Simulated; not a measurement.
# CsCl: a jump into a vacancy on the Cs sites

Aim: for CsCl, estimate the barrier for vacancy migration on the Cs sites.

Computed with an electronic-structure code (DFT PBE, scalar-relativistic, plane waves, PAW, unless a step's input says otherwise).

3 further runs of the same task are left out: 1 that didn't finish, 2 set aside as unsound or not needed.

## 1. The structure to begin with

Symmetry: C2/m, No. 12, monoclinic system. The conventional cell has a = 10.302 Å, b = 17.843 Å, c = 10.302 Å, α = 90.00°, β = 109.47°, γ = 90.00°. Cs (site symmetry m) is surrounded by 8 Cl at 3.64 Å. Around Cs (site symmetry 2) lie 8 Cl at 3.64 Å. Cs (site symmetry 2/m) is surrounded by 8 Cl at 3.64 Å. Cs (site symmetry 1) has 8 Cl at 3.64 Å as nearest neighbours. Cl (site symmetry m) is surrounded by 7 Cs at 3.64 Å. Around Cl (site symmetry 1) lie 7 Cs at 3.64 Å. Only part of the 9 independent sites is listed.

Coordinates:

```cif
data_structure
_symmetry_space_group_name_H-M 'C2/m'
_symmetry_Int_Tables_number 12
_cell_length_a 10.3017
_cell_length_b 17.8431
_cell_length_c 10.3017
_cell_angle_alpha 90.000
_cell_angle_beta 109.471
_cell_angle_gamma 90.000
_cell_volume 1785.30
loop_
_atom_site_label
_atom_site_type_symbol
_atom_site_symmetry_multiplicity
_atom_site_Wyckoff_symbol
_atom_site_fract_x
_atom_site_fract_y
_atom_site_fract_z
_atom_site_occupancy
Cs1 Cs 4 i 0.75000 0.50000 0.25000 1
Cs2 Cs 4 g 0.00000 0.83333 0.00000 1
Cs3 Cs 2 c 0.00000 0.00000 0.50000 1
Cs4 Cs 8 j 0.75000 0.83333 0.25000 1
Cs5 Cs 4 h 0.00000 0.33333 0.50000 1
Cl1 Cl 4 i 0.87500 0.00000 0.12500 1
Cl2 Cl 4 i 0.12500 0.50000 0.37500 1
Cl3 Cl 8 j 0.87500 0.33333 0.12500 1
Cl4 Cl 8 j 0.12500 0.83333 0.37500 1
```

It is built from the cell relaxed beforehand with the same method (37.19 Å³/atom).

## 2. The vacancy and the jump

The supercell lacks one Cs atom, at fractional position (0.333, 0.333, 0.000), and holds 23 atoms. Atom 4 (Cs), 4.21 Å away, is to jump into the empty site. The cell is fixed.

## 3. Relaxing around the vacancy

File input.yaml:

```yaml
crystal:
  lattice:
    - [-4.2056484403, 8.4112968807, 4.2056484403]
    - [4.2056484403, 4.2056484403, 8.4112968807]
    - [4.2056484403, 8.4112968807, -4.2056484403]
  atoms:
    - { symbol: Cs, position: [0.5833333333, 0.3333333333, 0.25] }
    - { symbol: Cs, position: [0.6666666667, 0.6666666667, 0.0] }
    - { symbol: Cs, position: [0.8333333333, 0.3333333333, 0.5] }
    - { symbol: Cs, position: [0.9166666667, 0.6666666667, 0.25] }
    - { symbol: Cs, position: [0.0, 0.0, 0.0] }
    - { symbol: Cs, position: [0.0833333333, 0.3333333333, 0.75] }
    - { symbol: Cs, position: [0.1666666667, 0.6666666667, 0.5] }
    - { symbol: Cs, position: [0.25, 0.0, 0.25] }
    - { symbol: Cs, position: [0.4166666667, 0.6666666667, 0.75] }
    - { symbol: Cs, position: [0.5, 0.0, 0.5] }
    - { symbol: Cs, position: [0.75, 0.0, 0.75] }
    - { symbol: Cl, position: [0.9583333333, 0.3333333333, 0.125] }
    - { symbol: Cl, position: [0.2083333333, 0.3333333333, 0.375] }
    - { symbol: Cl, position: [0.2916666667, 0.6666666667, 0.125] }
    - { symbol: Cl, position: [0.4583333333, 0.3333333333, 0.625] }
    - { symbol: Cl, position: [0.5416666667, 0.6666666667, 0.375] }
    - { symbol: Cl, position: [0.625, 1.0, 0.125] }
    - { symbol: Cl, position: [0.7083333333, 0.3333333333, 0.875] }
    - { symbol: Cl, position: [0.7916666667, 0.6666666667, 0.625] }
    - { symbol: Cl, position: [0.875, 1.0, 0.375] }
    - { symbol: Cl, position: [0.0416666667, 0.6666666667, 0.875] }
    - { symbol: Cl, position: [0.125, 0.0, 0.625] }
    - { symbol: Cl, position: [0.375, 0.0, 0.875] }
basis:
  ecutwfc: 420
kpoints:
  mp_grid: { grid: [2, 2, 2] }
hamiltonian:
  xc: pbe
scf:
  occupations: { method: gaussian, width: 0.05 }
output:
  forces: true
  stress: true
  eigenvalues: true
  write_density: true
  write_potential: true
  elf: true
  volumetric_format: npy
relax:
  adjacent_minimum: "off"
  f_tol: 0.02
  max_steps: 50
```

Command:

```bash
$ dft run input.yaml --threads 4 --pin off --max-ram 9216MiB --backend cpu --events-out ev --progress --plain --runs-dir out
```

The log of the run:

```text
Warning: output.stress: scf.convergence.dr2_threshold = 1e-7 eV (the SCF's general default) is looser than the 2.3e-9 eV advised for a printed stress (1e-10 eV for each atom of the cell: 23). What an SCF threshold leaves in a stress goes as its square root, and in the free energy as the threshold itself, and one threshold admits the most on a small cell: of the crystals measured, under no hybrid functional and no lock of the moments, on runs that ended without the residual-converged pass, on stresses that held no estimate of that error, the worst erred by over 100 MPa in a component at 1e-7 eV an atom and by under 5 at 1e-10. Every solve of this run answers to scf.convergence.dr2_threshold, and the tensor of one is reported: a single SCF on the reported geometry and on this run's grids (its basis.xc_grid and basis.ecutrho_ratio typed), with scf.convergence.dr2_threshold at 2.3e-9 eV or tighter, prints it and tightens no other solve. Else set scf.convergence.dr2_threshold to 2.3e-9 eV or tighter. The threshold is an SCF's pass mark: one that does not reach it within its budget of iterations ends unconverged, or closes short of it on a stop that the run arms, and scf.convergence.dr2_threshold's page says what that costs each kind of run
Warning: RAYON_NUM_THREADS=4 ignored (pool sized by the plan → 4); use --threads N
Engine: dft, x86_64-unknown-linux-gnu
Pseudopotentials: kind: paw
Pseudopotential: Cs, paw, valence charge 9, recommended cutoff 420 eV (normal), Cs.paw
Pseudopotential: Cl, paw, valence charge 7, recommended cutoff 420 eV (normal), Cl.paw
Functional definition: PBE
  parameter kappa = 0.804
  parameter beta = 0.06672455060314922
  exchange = pbe_x(kappa = kappa, mu = beta*pi^2/3)
  correlation = pbe_c(beta = beta)
Crystal: 23 atoms, lattice volume = 892.648 Å³
Basis set: ecut = 420 eV, 17429 PW (Γ), exchange–correlation on 144×144×144 points (8 copies of the dense FFT grid, shifted against one another)
Bands: 115, of which v1, the nominal top of the filled ones, is band 92 counted from 1 (91 counted from 0)
Symmetry: 4 space group operations
Space group: C2/m (ITA 12), of the structure as read, at distance tolerance 9.6e-5 Å
k-points: 6 of 8
Non-local potential: Cs, projectors of the file, l = 0: 3, l = 1: 2, l = 2: 2, l = 3: 2
Non-local potential: Cl, projectors of the file, l = 0: 2, l = 1: 2, l = 2: 2
PAW form: soft (Blöchl's): semilocal exchange-correlation on the pseudo side does not see the compensation charge
PAW one-centre angular grid: Cs, 194 points (default); XC on 64 Gauss nodes
PAW one-centre angular grid: Cl, 110 points (default); XC on 64 Gauss nodes
Initial density: superposition of atomic densities (neutral atoms: chi_scale 0, normalization atom), corrected by the library's trained network
Initial wavefunctions: pseudopotential atomic-orbital guess
Functional: x = pbe(κ = 0.804, μ = 0.2195149727645171), c = pbe(β = 0.06672455060314922)
SCF iter   1: F=—  HF=-75374.112137 eV  |F-HF|=—  |Δ(HF+E_count)|=         —  Δρ=3.19e-3  dr2=2.28e-1  ethr=1.77e-3  ⟨swp⟩=14.3  Hψ=4182  notcnv=0
preconditioner: auto → LDOS  [metal: Δε(μ)=0.018 eV  Ē_g=11.132 eV  σ=0.050 eV  W_gap=0.20  n_scr=140 (ndim 8)  ℏωp=15.8 eV  f_vac=0.039  D(μ)=32.00/eV (n_scr^D=246)  β→1.0]
SCF iter   2: F=—  HF=-75374.076271 eV  |F-HF|=—  |Δ(HF+E_count)|=   3.59e-2  Δρ=1.54e-3  dr2=5.07e-2  ethr=1.24e-4  ⟨swp⟩=2.8  Hψ=1154  notcnv=0  defer=101
SCF iter   3: F=—  HF=-75374.068535 eV  |F-HF|=—  |Δ(HF+E_count)|=   7.74e-3  Δρ=1.51e-3  dr2=3.71e-2  ethr=2.77e-5  ⟨swp⟩=2.0  Hψ=1073  notcnv=0  defer=101
SCF iter   4: F=—  HF=-75374.063238 eV  |F-HF|=—  |Δ(HF+E_count)|=   5.30e-3  Δρ=3.06e-4  dr2=2.40e-3  ethr=2.03e-5  ⟨swp⟩=2.7  Hψ=1045  notcnv=0  defer=101
SCF iter   5: F=—  HF=-75374.063155 eV  |F-HF|=—  |Δ(HF+E_count)|=   8.30e-5  Δρ=9.67e-5  dr2=1.89e-4  ethr=1.31e-6  ⟨swp⟩=2.5  Hψ=1046  notcnv=0  defer=101
SCF iter   6: F=—  HF=-75374.063162 eV  |F-HF|=—  |Δ(HF+E_count)|=   7.64e-6  Δρ=5.53e-5  dr2=9.15e-5  ethr=1.03e-7  ⟨swp⟩=2.5  Hψ=1109  notcnv=0  defer=101
SCF iter   7: F=—  HF=-75374.063158 eV  |F-HF|=—  |Δ(HF+E_count)|=   4.50e-6  Δρ=3.13e-5  dr2=3.43e-5  ethr=5.00e-8  ⟨swp⟩=1.0  Hψ=589  notcnv=0  defer=101
SCF iter   8: F=-75374.063148 eV  HF=-75374.063156 eV  |F-HF|=7.17e-6  |Δ(HF+E_count)|=   2.05e-6  Δρ=1.70e-5  dr2=8.40e-6  ethr=5.46e-9  ⟨swp⟩=19.0  Hψ=6521  notcnv=0
SCF 1 converged in 8 iterations: F = -75374.063148 eV  dr2 = 8.40e-6
relax step   1: F+E_penalty+E_count = -75374.06314846 eV  Δ(F+E_penalty+E_count) = +0.000e0 eV  max|allowed force component| = 2.706e-1 eV/Å  Δτ_max = 0.0000 Å  (8 SCF iters, dr2 threshold 1.00e-5 eV, accepted)
[... 16 lines left out ...]
relax step   2: F+E_penalty+E_count = -75374.31135090 eV  Δ(F+E_penalty+E_count) = -2.482e-1 eV  max|allowed force component| = 1.713e-1 eV/Å  Δτ_max = 0.1282 Å  (11 SCF iters, dr2 threshold 4.58e-6 eV, accepted)
[... 15 lines left out ...]
relax step   3: F+E_penalty+E_count = -75374.45662068 eV  Δ(F+E_penalty+E_count) = -1.453e-1 eV  max|allowed force component| = 2.259e-2 eV/Å  Δτ_max = 0.1946 Å  (12 SCF iters, dr2 threshold 1.83e-6 eV, accepted)
[... 12 lines left out ...]
relax step   4: F+E_penalty+E_count = -75374.45943180 eV  Δ(F+E_penalty+E_count) = -2.811e-3 eV  max|allowed force component| = 4.270e-3 eV/Å  Δτ_max = 0.0358 Å  (10 SCF iters, accepted)
WARN: The input density's exchange-correlation potential varies sharply where the density is thin. Do not read a vacuum level from v_tot or v_xc, or from such a field of the output density. On a cell that repeats whose density bears no net charge and no dipole along the vacuum's axis use v_es (v_loc + v_h of the components); under efield.dipole_correction with no amplitude use v_es + v_field, which holds any external_charges[].barrier, or the levels of the report's work_function block, which leave it out; under a non-zero efield.amplitude the vacuum is tilted and has no level; on a cell that repeats and bears such a dipole with no correction it is tilted too, and efield.dipole_correction with no amplitude gives each side of its ramp a level where efield: is served; in a cell that repeats whose density bears a net charge (total_charge, or a fill off its count) it is curved and has none; of a slab under crystal.periodic whose density bears no net charge use v_es, which has a level on each side, short of where the two are joined; of another it falls or rises all the way out and has none; of a slab beside external_charges read slab_vacuum_level instead, which it has where they leave it neutral. The grid or the basis barely resolves most such structure, and the values can differ between equally converged runs; as a rule a tighter scf.convergence.dr2_threshold does not remove it. Where the density itself ripples (under the LDA too) a higher basis.ecutwfc lessens it. The files hold the spikes' plane waves up to the density's cutoff. Files: v_tot and the like, and their columns of v_z.tsv (output.write_potential); v_xc and the like, and their columns of v_comp_z.tsv (output.write_potential_components); where files of the output density stand in their place, no point of their own thin density is over the threshold below, and this is of outcome.potential() and, of a run that writes arrays (npy), the arrays of these names. Measured: with its Gaussian average of σ = 0.25 Å subtracted twice, the exchange-correlation potential is over 0.1 eV at 469 of the grid points where the equally averaged density (valence and model cores) is under 1e-3 e/Å³, and 2.38 eV at the most among them, at an averaged density of 4.1e-4 e/Å³. See output.write_potential in the manual, Limitations
SCF converged after 10 iterations
Free energy (F): -75374.459432 eV
Harris-Foulkes:  -75374.459432 eV  (|F-HF|=1.27e-8)
Internal energy: -75374.417340 eV  (E = F + TS)
E sigma→0 (E₀):  -75374.438386 eV
Entropy (-TS):   -0.042092 eV (-1.830 meV/atom)
Fermi energy:    1.872714 eV
--- Per-component energies (eV) ---
  E_band       = -795.123263
  E_kinetic    = 3502.814925
  E_local      = -5708.338582  (includes V_loc(G=0)·N_el)
  E_nonlocal   = 672.373919
  E_hartree    = 1896.767942
  E_xc         = -3211.315852
  E_vxc        = -2865.608489  (∫ρ·V_xc dr)
  E_paw        = -63644.857741  (= ΣΔE_a)
  E_vpaw       = -189.901460  (= ΣTr[D̂ρ^β])
  E_aug_tail   = 0.001066  (compensation charges beyond the density's cutoff)
  E_ewald      = -8881.863016
  E_smearing   = -0.042092  (= −TS)
  E_closure    = 0.000000  (closes the sum)
  Σ components = -75374.459432   (vs F -75374.459432, Δ=0.00e0)
--- Forces (eV/Å), atoms counted from 1 ---
  atom   1  Cs     0.00306080     0.00295996    -0.00306080
  atom   2  Cs    -0.00071494     0.00000000    -0.00071494
  atom   3  Cs     0.00000000     0.00000000     0.00000000
  atom   4  Cs    -0.00263117    -0.00200117     0.00079893
  atom   5  Cs     0.00071494    -0.00000000     0.00071494
  atom   6  Cs    -0.00306080    -0.00295996     0.00306080
  atom   7  Cs     0.00290097    -0.00000000     0.00290097
  atom   8  Cs    -0.00079893    -0.00200117     0.00263117
  atom   9  Cs     0.00079893     0.00200117    -0.00263117
  atom  10  Cs    -0.00290097     0.00000000    -0.00290097
  atom  11  Cs     0.00263117     0.00200117    -0.00079893
  atom  12  Cl    -0.00406865     0.00395119     0.00406865
  atom  13  Cl    -0.00268084    -0.00118649     0.00268084
  atom  14  Cl     0.00192937    -0.00241098     0.00405470
  atom  15  Cl     0.00268084     0.00118649    -0.00268084
  atom  16  Cl     0.00409111     0.00039403     0.00427040
  atom  17  Cl    -0.00405470    -0.00241098    -0.00192937
  atom  18  Cl     0.00406865    -0.00395119    -0.00406865
  atom  19  Cl     0.00427040    -0.00039403     0.00409111
  atom  20  Cl    -0.00427040     0.00039403    -0.00409111
  atom  21  Cl     0.00405470     0.00241098     0.00192937
  atom  22  Cl    -0.00409111    -0.00039403    -0.00427040
  atom  23  Cl    -0.00192937     0.00241098    -0.00405470
  max |Σ_I F_I| component: 1.73e-18 eV/Å
--- Stress (GPa, compression-positive) ---
        0.090965      -0.011864       0.008352
       -0.011864       0.103005       0.011864
        0.008352       0.011864       0.090965
  P = ⅓ Tr σ = 0.0950 GPa (0.950 kbar)
--- Band table (eV; the first three rows and the last of 6) ---
  k-point 0: bands = ["-17.3902", "-17.3440", "-17.3439", "-17.3419", "-17.3237", "-17.3083", "-17.2685", "-17.2591", "-17.2460", "-17.2419", "-17.2146", "-10.2561", "-10.2542", "-10.2455", "-10.2361", "-10.2296", "-10.2167", "-10.2117", "-10.2044", "-10.2026", "-10.1994", "-10.1896", "-10.1016", "-4.4782", "-4.4526", "-4.4423", "-4.4375", "-4.4346", "-4.4126", "-4.3670", "-4.3463", "-4.3142", "-4.2844", "-4.2771", "-4.2549", "-4.2388", "-4.2312", "-4.1891", "-4.1798", "-4.1691", "-4.1617", "-4.1616", "-4.1412", "-4.1262", "-4.0558", "-4.0339", "-4.0085", "-3.9774", "-3.9608", "-3.9426", "-3.9029", "-3.8935", "-3.8749", "-3.8589", "-3.8573", "-3.8219", "0.9848", "0.9858", "0.9900", "1.0853", "1.0926", "1.1706", "1.1772", "1.2276", "1.2331", "1.2800", "1.2814", "1.4136", "1.4145", "1.4298", "1.4482", "1.4676", "1.5059", "1.5103", "1.5290", "1.5369", "1.5578", "1.5644", "1.5890", "1.5948", "1.6575", "1.7349", "1.7576", "1.7591", "1.7837", "1.7886", "1.7911", "1.8064", "1.8283", "1.8746", "1.8748", "1.8764", "6.9828", "7.6312", "7.6847", "8.0165", "8.2197", "8.5053", "8.5132", "8.5889", "8.6676", "8.7083", "8.8375", "8.9639", "8.9667", "8.9693", "8.9716", "9.1955", "9.2363", "9.2955", "9.2980", "9.3537", "9.3665", "9.4592", "9.4926"]
[... 3 lines left out ...]
--- Relaxed structure (4 steps of the walk, 4 accepted, 0 SCFs on fresh bases) ---
  F+E_penalty+E_count = -75374.45943180 eV   max|allowed force component| = 4.270e-3 eV/Å
  atoms:
    - { symbol: Cs, position: [0.5611533620698527, 0.33333333333333337, 0.23443816941318846] }
    - { symbol: Cs, position: [0.6675507359363031, 0.6648985281273934, -1.1102230246251565e-16] }
    - { symbol: Cs, position: [0.8333333333333333, 0.33333333333333337, 0.5] }
    - { symbol: Cs, position: [0.9512587418405863, 0.6388690563312392, 0.23044098662139884] }
    - { symbol: Cs, position: [-0.0008840692696367902, 0.0017681385392735317, -1.0842021724855044e-19] }
    - { symbol: Cs, position: [0.10551330459681366, 0.3333333333333334, 0.7655618305868114] }
    - { symbol: Cs, position: [0.15856448288177127, 0.6828710342364575, 0.5] }
    - { symbol: Cs, position: [0.2567944648384925, 0.027797610335427436, 0.2304409866213988] }
    - { symbol: Cs, position: [0.40987220182817397, 0.6388690563312394, 0.769559013378601] }
    - { symbol: Cs, position: [0.5081021837848952, -0.016204367569790545, 0.5] }
    - { symbol: Cs, position: [0.7154079248260801, 0.027797610335427433, 0.7695590133786012] }
    - { symbol: Cl, position: [0.9407471038434183, 0.33333333333333337, 0.13160347999118693] }
    - { symbol: Cl, position: [0.20135609050790593, 0.33333333333333337, 0.3946104567627625] }
    - { symbol: Cl, position: [0.2884326117596051, 0.6839202722902713, 0.13209557106736464] }
    - { symbol: Cl, position: [0.4653105761587607, 0.33333333333333337, 0.6053895432372375] }
    - { symbol: Cl, position: [0.5414813278151003, 0.6649595992745769, 0.37619907752658266] }
    - { symbol: Cl, position: [0.6390195507165428, 0.9827463943763952, 0.1320955710673648] }
    - { symbol: Cl, position: [0.725919562823248, 0.33333333333333337, 0.8683965200088133] }
    - { symbol: Cl, position: [0.7935590729103223, 0.6649595992745769, 0.6238009224734171] }
    - { symbol: Cl, position: [0.8731075937563438, 1.0017070673920898, 0.37619907752658266] }
    - { symbol: Cl, position: [0.027647115950123514, 0.6839202722902713, 0.8679044289326354] }
    - { symbol: Cl, position: [0.12518533885156613, 0.0017070673920898116, 0.6238009224734172] }
    - { symbol: Cl, position: [0.37823405490706136, -0.017253605623604507, 0.8679044289326353] }
```

It took 23 s on 4 threads of AMD EPYC 9R45 (Zen 5), shared host; peak memory 2.7 GiB.

The steps of the relaxation:

| step | energy from step 1 (eV/cell) | largest force component (eV/Å) |
| --- | --- | --- |
| 1 | 0.0000 | 0.2706 |
| 2 | -0.2482 | 0.1713 |
| 3 | -0.3935 | 0.0226 |
| 4 | -0.3963 | 0.0043 |

Step 1 is the start.

Density in a lattice plane of the grid's cell (edges 10.30 and 10.30 Å, at 0.333 of the third edge), which holds Cs and Cl.

Values in e/Å³, 12 rows by 12 columns:
```
0.10 0.13 0.03 0.00 0.00 0.00 0.01 0.13 1.51 1.56 0.16 0.03
0.57 1.10 0.58 0.03 0.01 0.01 0.01 0.06 1.05 1.42 0.48 0.05
0.45 0.48 1.03 0.15 0.05 0.12 0.05 0.02 0.08 0.30 0.15 0.03
0.05 0.52 0.71 0.12 0.20 1.46 1.01 0.08 0.03 0.08 0.06 0.02
0.01 0.04 0.06 0.03 0.11 1.55 1.42 0.32 0.08 0.74 0.97 0.19
0.06 0.16 0.49 0.15 0.03 0.16 0.49 0.16 0.06 0.99 0.02 0.96
0.08 0.32 1.40 1.61 0.11 0.03 0.06 0.04 0.02 0.18 0.96 0.74
0.02 0.08 1.00 1.49 0.20 0.13 0.72 0.52 0.05 0.01 0.06 0.08
0.08 0.02 0.05 0.12 0.05 0.16 1.08 0.46 0.47 0.03 0.15 0.30
1.05 0.06 0.01 0.01 0.01 0.03 0.57 1.10 0.58 0.05 0.48 1.45
1.54 0.13 0.01 0.00 0.00 0.00 0.03 0.13 0.10 0.02 0.16 1.52
0.19 0.06 0.01 0.00 0.00 0.00 0.01 0.06 0.19 0.10 0.03 0.10
```
Columns run along the first of these edges and rows up along the second, over one cell in 12 and 12 even steps from the bottom left corner. Atoms in the plane (fractional): Cs at (0.56, 0.23), Cs at (0.83, 0.50), Cs at (0.11, 0.77), Cl at (0.94, 0.13), Cl at (0.20, 0.39), Cl at (0.47, 0.61), Cl at (0.73, 0.87).

ELF in the same plane.

Ten even steps from '0' (0.00) to '9' (0.89):
```
000000000000037999983000
577630000000037996898201
999996000000015996599405
982499300221001699999405
991079502676400157887303
699899405999861000111000
058998206998996002343100
000111006983698117999950
002321002799998218965994
017999720279997108930398
128999982001232004995698
118963996001110000599997
006998996028998510013432
001689995049989960001110
510046762059701993037887
961001220039942895049999
995100000006999995049956
997300000000367751028986
997300000000000000003799
753100000000013577510157
```
Columns run along the first of these edges and rows up along the second, over one cell in 24 and 20 even steps from the bottom left corner. Atoms in the plane (fractional): Cs at (0.56, 0.23), Cs at (0.83, 0.50), Cs at (0.11, 0.77), Cl at (0.94, 0.13), Cl at (0.20, 0.39), Cl at (0.47, 0.61), Cl at (0.73, 0.87).

Both are smooth fields of the valence electrons: close to the nuclei they are not physical.

The highest ELF values outside the cores: 0.88 in the shell around Cl, 0.8 Å from Cl.

[end of part 1 of 4]
